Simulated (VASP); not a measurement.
Set up this calculation in VASP 6.6.1, as the native input.

| Property | Result |
| --- | --- |
| Task | single point |
| Functional | PBE |
| Potentials or basis | VASP PAW PBE potentials, release 64 (C) |
| Cutoff | 700 eV |
| k mesh | 14 × 14 × 14 |
| Occupations | gaussian, width 0.02 eV |
| Spin | no spin polarisation |
| Further INCAR settings | ALGO = Normal; EDIFF = 1e-07 |

The structure of C lies in POSCAR:

```
C                                       
1.0
    0.0000000000      1.7301928529      1.7301928529
    1.7301928529      0.0000000000      1.7301928529
    1.7301928529      1.7301928529      0.0000000000
  C             
     2
Direct
     0.0000000000000000    0.0000000000000000    0.0000000000000000
     0.2500000000000000    0.2500000000000000    0.2500000000000000
```

This isn't the form of C at room conditions, which is graphite.

The cell isn't the ideal one: a relaxed cell with its volume scaled by 0.91.

These files were run (other wordings do the same):

INCAR

```
SYSTEM = C
PREC     = Accurate       ! precision mode
ENCUT    = 700            ! plane-wave cutoff, eV
EDIFF    = 1E-7           ! SCF threshold, eV
ISMEAR   = 0              ! smearing method
SIGMA    = 0.02           ! smearing width, eV
LREAL    = .FALSE.        ! projectors in reciprocal space
LASPH    = .TRUE.         ! aspherical terms in the spheres
NELM     = 60             ! most SCF steps
ALGO     = Normal         ! electronic algorithm
ISIF     = 2              ! what is computed and relaxed
LWAVE    = .FALSE.        ! write WAVECAR
LCHARG   = .FALSE.        ! write CHGCAR
GGA      = PE             ! functional
```

KPOINTS

```
regular mesh
0
G
  14 14 14
  0 0 0
```

Potentials or basis: VASP PAW PBE potentials, release 64 (C).

Command:

```console
$ cat potpaw_PBE.64/C/POTCAR > POTCAR
$ mpirun -np 1 vasp_std > vasp.out
```

It gave:

* Pressure: 48.8 GPa
* Band gap on the k mesh: 4.34 eV, indirect (least direct gap 5.84 eV)

Caveat: the pressure on the cell as given is tens of GPa.

Wall time 4.6 s on 1 thread of Intel(R) Xeon(R) 6975P-C (Granite Rapids), on a shared host, peak memory 0.13 GiB.
